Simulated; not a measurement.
CrAgSe2

The computed numbers are results of PBE, scalar-relativistic (collinear spin) in a plane-wave PAW code at 420 eV, Γ-centred 10×10×10 mesh, 0.05 eV Gaussian smearing; PAW files: the program's generated set soft_2.

```
CELL_PARAMETERS angstrom
1.87704 1.08371 7.02765
-1.87704 1.08371 7.02765
0.00000 -2.16742 7.02765
ATOMIC_POSITIONS crystal
Cr 0.99543 0.99543 0.99543
Ag 0.14593 0.14593 0.14593
Se 0.26693 0.26693 0.26693
Se 0.72871 0.72871 0.72871
```

The chain of runs began from a cell as deposited in COD, expanded in volume.

The geometry is fixed. Moments are started on Cr in several ways. q is the propagation vector of an order in a doubled cell, in units of this cell's reciprocal vectors; doubled cells take an equivalent mesh or are counted from a ferromagnetic run in the same cell, unless said otherwise. Energies count from the first row, the state in which the cell was relaxed.

The starts:
- ferromagnetic
- no spin polarisation
- antiparallel, q = (0, 0, 1/2)
- antiparallel, q = (0, 1/2, 1/2)
- antiparallel, q = (1/2, 1/2, 1/2)
- small parallel moments

Which start ends lowest, and how far above it lies the solution without spin polarisation?

Lowest, alike within 0.5 meV/atom: ferromagnetic; antiparallel, q = (1/2, 1/2, 1/2); small parallel moments (which grew into the full parallel moments). Without spin polarisation the energy is 352 meV/atom higher.

```
                            start  largest typed moment (μB)  ΔE (meV/atom)  gap on the mesh (eV)  P (GPa)                      final spin moments (μB)
                    ferromagnetic                       3.00            0.0                  0.36      0.0                     Cr 2.83; Se -0.09, -0.05
             no spin polarisation                       0.00          351.5                 metal     -4.5                                         none
    antiparallel, q = (0, 0, 1/2)                       3.00           10.6                  0.57     -0.1                               Cr 2.74, -2.74
  antiparallel, q = (0, 1/2, 1/2)                       3.00           11.5                  0.47     -0.1                               Cr 2.73, -2.73
antiparallel, q = (1/2, 1/2, 1/2)                       3.00           -0.4                  0.63      0.0  Cr 2.83, -2.83; Se 0.09, -0.06, -0.09, 0.06
           small parallel moments                       0.50            0.0                  0.36      0.0                     Cr 2.83; Se -0.09, -0.05
```

The program noted a lower state or an instability beside: antiparallel, q = (0, 0, 1/2); antiparallel, q = (0, 1/2, 1/2). The lower rows of the table may be what it saw.

The atoms aren't at rest in: no spin polarisation (forces up to 0.37 eV/Å); antiparallel, q = (0, 0, 1/2) (forces up to 0.14 eV/Å); antiparallel, q = (0, 1/2, 1/2) (forces up to 0.13 eV/Å), so relaxing would lower these rows.

Without spin polarisation the pressure is 4.6 GPa lower than in the lowest state, so the magnetic solution wants the larger cell.

Only orders that fit these small cells were tried, so the real crystal's order may be another.

Site moments are of spin, integrated over atomic spheres.

The state of the open shells isn't shown to be the lowest.

Timing: 7 of the runs behind this (inputs of 4 to 8 atoms) needed 6.7 s to 2 min of wall time each (median 88 s), on 4 threads of Arm Neoverse V2. Of these: PBE single point (5 runs, 4 to 8 atoms), 6.7 s to 2 min each; PBE cell relaxation (4 atoms), 2 min. Launch command: `dft run input.yaml --threads 4 --pin off --max-ram 7168MiB --backend cpu --events-out ev --progress --plain --runs-dir out`. The times give a sense of scale, and aren't a controlled comparison. The hosts were shared with other jobs. The program was a development build.
